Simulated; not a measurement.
The system is I.

```
I
1.0
    -1.61746    1.61746    4.26481
     1.61746   -1.61746    4.26481
     1.61746    1.61746   -4.26481
I
1
Direct
  0.00000 0.00000 0.00000
```

| Property | Result |
| --- | --- |
| Program | unnamed code |
| Task | relaxation of cell and atoms |
| Functional | BLYP |
| Potentials or basis | built-in PAW |
| Cutoff | 420 eV (not typed: the program's choice for these potentials) |
| k mesh | 11 × 11 × 11 |
| Occupations | fermi-dirac, width 0.05 eV |
| Spin | no spin polarisation |

At the start: volume 44.63 Å³/atom.

Q: Where does the relaxation end?

A: It ends after 24 steps and the volume is 74.83 Å³/atom (+67.7 %); space group I4/mmm (No. 139, to 0.05 Å).

The path:
| step | energy change (eV) | largest force (eV/Å) | volume (Å³) |
| --- | --- | --- | --- |
| 1 | 0.0000 | 0.0000 | 44.63 |
| 2 | -0.0275 | 0.0000 | 47.93 |
| 3 | -0.0325 | 0.0000 | 49.69 |
| 4 | -0.0395 | 0.0000 | 52.01 |
| 5 | -0.0423 | 0.0000 | 54.29 |
| 6 | -0.0458 | 0.0000 | 54.29 |
| 7 | -0.0478 | 0.0000 | 55.43 |
| 8 | -0.0509 | 0.0000 | 57.75 |
| 9 | -0.0530 | 0.0000 | 60.09 |
| 10 | -0.0530 | 0.0000 | 62.42 |
| 11 | -0.0534 | 0.0000 | 61.14 |
| 12 | -0.0534 | 0.0000 | 61.49 |
| 13 | -0.0552 | 0.0000 | 61.49 |
| 14 | -0.0564 | 0.0000 | 63.11 |
| 15 | -0.0578 | 0.0000 | 65.44 |
| 16 | -0.0587 | 0.0000 | 67.76 |
| 17 | -0.0585 | 0.0000 | 69.63 |
| 18 | -0.0587 | 0.0000 | 68.58 |
| 19 | -0.0587 | 0.0000 | 68.72 |
| 20 | -0.0599 | 0.0000 | 68.72 |
| 21 | -0.0604 | 0.0000 | 70.17 |
| 22 | -0.0611 | 0.0000 | 72.50 |
| 23 | -0.0614 | 0.0000 | 74.83 |
| 24 | -0.0620 | 0.0000 | 74.83 |

Final structure:
```cif
data_structure
_symmetry_space_group_name_H-M 'P 1'
_symmetry_Int_Tables_number 1
_cell_length_a 7.1271
_cell_length_b 7.1271
_cell_length_c 7.1271
_cell_angle_alpha 152.934
_cell_angle_beta 152.934
_cell_angle_gamma 38.651
_cell_volume 74.83
loop_
_atom_site_label
_atom_site_type_symbol
_atom_site_fract_x
_atom_site_fract_y
_atom_site_fract_z
_atom_site_occupancy
I1 I 0.00000 0.00000 0.00000 1
```

Caveat: the volume moved by over 15 %; the plane-wave basis is chosen anew once the cell has moved, so the energies of steps on either side of that aren't comparable; an odd number of electrons without spin polarisation forces a metal; a magnetic or distorted state may lie lower; the PAW data sets come from PBE, with cores solved anew for the run's functional, which leaves a small shift of forces and pressure.

Run time: the BLYP cell relaxation behind this took 80 s (wall time) on 2 threads of Arm Neoverse V1, with a peak memory of 0.44 GiB. The command was `dft run input.yaml --threads 2 --pin off --max-ram 5632MiB --backend cpu --events-out ev --progress --plain --runs-dir out`. The host was shared, so the time is rough. The program was a development build.
